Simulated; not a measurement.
Si under changes of volume

One of the cells (13.979 Å³/atom); the others are scaled copies at fixed shape and fractional positions:

```
CELL_PARAMETERS angstrom
-1.62691 1.62691 1.32033
1.62691 -1.62691 1.32033
1.62691 1.62691 -1.32033
ATOMIC_POSITIONS crystal
Si 0.00000 0.00000 0.00000
```

This isn't the form of Si at room conditions, which is diamond.

| Item | Value |
| --- | --- |
| Program | unnamed code |
| Functional | r2SCAN |
| Potentials or basis | all-electron LAPW, scalar-relativistic |
| Cutoff | 153 eV (chosen from the basis error) |
| Basis error allowed | 0.001 eV/atom |
| k mesh | 13 × 13 × 13 |
| Occupations | fermi-dirac, width 0.05 eV |
| Spin | no spin polarisation |

```csv
volume (Å³/atom),energy over the lowest point (meV/atom),pressure (GPa)
13.140,?,?
13.420,6.58,4.1
13.699,1.40,1.9
13.979,0.00,-0.1
14.258,1.75,-1.8
14.538,6.41,-3.4
14.818,13.72,-4.8
```

Question: What does the run at 13.140 Å³/atom give?

Answer: Energy over the lowest point 15.94 meV/atom; pressure 6.7 GPa.

Worked out: A Birch-Murnaghan fit of order 3 (a polynomial in V^(-2/3)) to the other rows has its minimum at 13.96 Å³/atom with B0 = V·E''(V) = 94 GPa and B' = 4.9 at fixed shape and positions, which overstates the stiffness. It gives 15.85 meV/atom at 13.140 Å³/atom, against the run's 15.94, and -dE/dV = 6.6 GPa, against 6.7.

Energies are extrapolated to zero smearing.

Run times: 7 timed runs behind this (r2SCAN single point) needed 9.3 to 10 s of wall time each (median 9.9 s), on one thread of Arm Neoverse N1. Launch command: `dft run input.yaml --threads 1 --pin off --max-ram 3072MiB --backend cpu --events-out ev --progress --plain --runs-dir out`. The hosts were shared, and the program was a development build.
